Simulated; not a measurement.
# Ba₂MgB₆O₁₂: do the settings matter for the field gradients?

Cell: a refined structure from the COD whose atoms were relaxed with PBE, the cell held.

Space group R-3:H (No. 148); a = 7.0940, c = 16.7210 Å, γ = 120.00°.

```csv
site,Wyckoff,site symmetry,x,y,z
Ba,6c,3.,0.0000,0.0000,0.7898
Mg,3a,-3.,0.0000,0.0000,0.0000
B,18f,1,0.8312,0.0557,0.4117
O10,18f,1,0.9005,0.5705,0.4131
O16,18f,1,0.7838,0.8369,0.4114
```

One atom of each set is listed; the run and its k-mesh use a cell of 21 atoms with edges of 6.92, 6.92, 6.92 Å.

Reference run. All values are calculated (DFT, PBE, plane waves and PAW, scalar-relativistic, 420 eV cutoff, Γ-centred 4×4×4 k-points, Fermi–Dirac smearing 0.02 eV), not measured.

Question: The input is changed as follows: `hamiltonian.xc`: pbe → rpbe. What happens to V_zz (10²¹ V/m²) and η?

Answer: 

| site | V_zz reference | η reference | V_zz changed | η changed |
| --- | --- | --- | --- | --- |
| Ba | 6.28 | 0.00 | 6.15 | 0.00 |
| Mg | -0.68 | 0.00 | -0.71 | 0.00 |
| B | 2.42 | 0.68 | 2.42 | 0.68 |
| O10 | -6.21 | 0.35 | -6.26 | 0.39 |
| O16 | 7.80 | 0.44 | 7.95 | 0.41 |

The largest change of V_zz is on O16, from 7.80 to 7.95. In per cent, |V_zz| changes by -2 on Ba, +4 on Mg, 0 on B, +1 to +2 on O (all sites that start above 0.5). Its pressure is 6 GPa, against 2 GPa in the reference run.

On the reference run: Without spin–orbit coupling (the program notes it for Ba) the gradients can shift by some per cent, and by up to a factor of two, as the program warns.

Cost: of two timed runs behind this (inputs of 21 atoms), the shorter needed 32 s of wall time and the longer 2.5 min, on one thread of Intel Xeon Platinum 8488C (Sapphire Rapids). Launch command: `dft run input.yaml --threads 1 --pin off --max-ram 3072MiB --backend cpu --events-out ev --progress --plain --runs-dir out`. The hosts were shared with other jobs. The program was a development build.
